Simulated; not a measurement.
# AlAgS2: the band gap up the ladder of functionals

An exercise on one series of results from a longer session: the logs are not shown, and one member is left open.

The runs shown are made with an electronic-structure code. PAW datasets, plane waves. The values are computed, spin-unpolarised, and not measurements.

**The cell**

The cell was relaxed beforehand with r2SCAN.

Space group P3m1 (No. 156), trigonal; conventional cell a = 3.517 Å, c = 6.853 Å, 18.35 Å³ an atom. Al has 6 S at 2.38–2.46 Å; Ag has 4 S at 2.42–2.71 Å; S has 3 Al at 2.38 Å and 1 Ag at 2.42 Å; S has 3 Al at 2.46 Å and 3 Ag at 2.71 Å.

Structure file:

```
Al Ag S
1.0
     3.51691    0.00000    0.00000
    -1.75846    3.04573    0.00000
     0.00000    0.00000    6.85254
Al Ag S
1 1 2
Direct
  0.00000 0.00000 0.00829
  0.33333 0.66667 0.54309
  0.33333 0.66667 0.18922
  0.66667 0.33333 0.80440
```

The first run:

Contents of input.yaml:

```yaml
crystal:
  lattice:
    - [3.5169117432, 0.0, 0.0]
    - [-1.7584558716, 3.0457349125, 0.0]
    - [0.0, 0.0, 6.8525440855]
  atoms:
    - { symbol: Al, position: [0.0, 0.0, 0.0082851855] }
    - { symbol: Ag, position: [0.3333333333, 0.6666666667, 0.5430923472] }
    - { symbol: S, position: [0.3333333333, 0.6666666667, 0.1892246371] }
    - { symbol: S, position: [0.6666666667, 0.3333333333, 0.8043978303] }
kpoints:
  mp_grid: { grid: [12, 12, 4] }
  band_path:
    path:
      - [[0.0, 0.0, 0.0], [0.5, 0.0, 0.0], [0.333333333333, 0.333333333333, 0.0], [0.0, 0.0, 0.0], [0.0, 0.0, 0.5], [0.5, 0.0, 0.5], [0.333333333333, 0.333333333333, 0.5], [0.0, 0.0, 0.5]]
      - [[0.5, 0.0, 0.5], [0.5, 0.0, 0.0]]
      - [[0.333333333333, 0.333333333333, 0.5], [0.333333333333, 0.333333333333, 0.0]]
    npoints: 10
hamiltonian:
  xc: pbe
scf:
  occupations: { method: fermi_dirac, width: 0.02 }
  n_extra_bands: 5
output:
  forces: true
  stress: true
  eigenvalues: true
  write_density: true
  write_potential: true
  elf: true
  volumetric_format: npy
```

The run is started by

```console
dft run input.yaml --threads 2 --pin off --max-ram 2211MiB --backend cpu --events-out ev --progress --plain --runs-dir out
```

Steps of the session up to this table: PBE bands along the symmetry lines; Single point with r2SCAN; HSE06; PBE+SOC at the same geometry; PBE0; Single point with LDA; DDH-PBE0 at the same geometry; HSE06+SOC; Hartree-Fock at the same geometry; Single point with LC-ωPBE.

One of the session's tables, all rows but one given; the rest of the session is left out.

| level | gap (eV) |
| --- | --- |
| PBE | 1.78 |
| r2SCAN | 2.33 |
| HSE06 | 2.86 |
| PBE+SOC | 1.77 |
| PBE0 | 3.54 |
| LDA | 1.59 |
| DDH-PBE0 | 2.67 |
| HSE06+SOC | 2.86 |
| Hartree-Fock | ? |
| LC-ωPBE | 7.78 |

Q: Estimate the row for Hartree-Fock from the others.

As computed: gap (eV): 9.42. In the column «gap (eV)» it is the highest.

Meshes: PBE 12×12×4, r2SCAN 12×12×4, HSE06 6×6×4, PBE+SOC 12×12×4, PBE0 6×6×4, LDA 12×12×4, DDH-PBE0 6×6×4, HSE06+SOC 6×6×2, Hartree-Fock 6×6×4, LC-ωPBE 6×6×4.

In words: LDA gives the least gap, 1.59 eV, and Hartree-Fock the largest, 9.42 eV. Against HSE06, PBE is short by 1.08 eV, at 62 % of it, and r2SCAN 81 %. PBE0 lies 0.68 eV above HSE06, which differs from it by screening the long-range exchange.

Caveats from the session: Warnings in the runs' records: stress scf threshold loose, stress exchange threshold loose.

Run times: 10 timed runs behind this (inputs of 4 atoms) needed 4.3 s to 3.5 min of wall time each (median 76 s), on 2 threads (processor not recorded). For example: LDA single point, 4.3 s; PBE band structure, 5.7 s; r2SCAN single point, 8.3 s; LC-wPBE single point, 75 s; PBE0 single point, 77 s; HSE06 single point, 80 s. This isn't a like-for-like benchmark. The program was a development build.
